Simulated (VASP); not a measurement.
Crystal: BaC2.

```
Ba C
1.0
     1.82080    1.05124    5.00258
    -1.82080    1.05124    5.00258
     0.00000   -2.10248    5.00258
Ba C
1 2
Cartesian
  0.0000 0.0000 0.0000
  0.0000 0.0000 12.0457
  0.0000 0.0000 2.9620
```

The cell comes from a database or a generator and needn't be the stable form of this composition.

The cell isn't the ideal one: Ca -> Ba, Si -> C on all its sites, in the parent's cell.

```yaml
Program: VASP 6.6.1
Task: relaxation of cell and atoms
Functional: PBE
Potentials_or_basis: VASP PAW PBE potentials, release 64 (Ba_sv, C)
Cutoff: 600 eV
k_mesh: 6 × 6 × 6
Occupations: gaussian, width 0.1 eV
Spin: no spin polarisation
```

At the start: pressure -8.0 GPa; volume 19.15 Å³/atom.

Where does the relaxation end?

Over 14 steps the energy falls by 616.1 meV/atom and the volume is 13.43 Å³/atom (-29.9 %); space group R-3m (No. 166, to 0.05 Å).

The path:
| step | energy change (eV) | largest force (eV/Å) | pressure (GPa) | volume (Å³) |
| --- | --- | --- | --- | --- |
| 1 | 0.0000 | 1.3964 | -7.95 | 57.45 |
| 2 | -0.3531 | 0.7289 | -0.52 | 49.91 |
| 3 | -0.3601 | 0.6120 | 1.23 | 48.75 |
| 4 | -0.7590 | 0.6638 | 0.08 | 45.52 |
| 5 | -1.5759 | 0.4760 | 21.77 | 35.87 |
| 6 | -1.5590 | 0.1650 | 2.15 | 40.30 |
| 7 | -1.7148 | 0.1645 | 8.32 | 38.18 |
| 8 | -1.7172 | 0.2420 | 10.52 | 37.68 |
| 9 | -1.7775 | 0.3683 | -1.07 | 41.15 |
| 10 | -1.8383 | 0.0271 | 2.67 | 39.55 |
| 11 | -1.8384 | 0.0189 | 2.82 | 39.51 |
| 12 | -1.8436 | 0.1452 | -1.78 | 40.77 |
| 13 | -1.8480 | 0.0769 | 0.01 | 40.25 |
| 14 | -1.8483 | 0.0222 | -0.07 | 40.28 |

Final structure:
```
Ba C
1.0
     1.47057    0.84903    5.37661
    -1.47057    0.84903    5.37661
     0.00000   -1.69807    5.37661
Ba C
1 2
Cartesian
  0.0000 0.0000 0.0000
  0.0000 0.0000 13.2796
  0.0000 0.0000 2.8503
```

Caveat: the volume moved by over 15 % at a fixed basis, so the end points are rough; the relaxation stopped at a loose force limit of 0.05 eV/Å, so its end isn't a converged minimum.

The PBE cell relaxation behind this (3 atoms in its input) took 8.9 min on one MPI rank of Intel Xeon 6975P-C (Granite Rapids). Command: `mpirun -np 1 vasp_std > vasp.out`. The host was shared, so the time is rough.
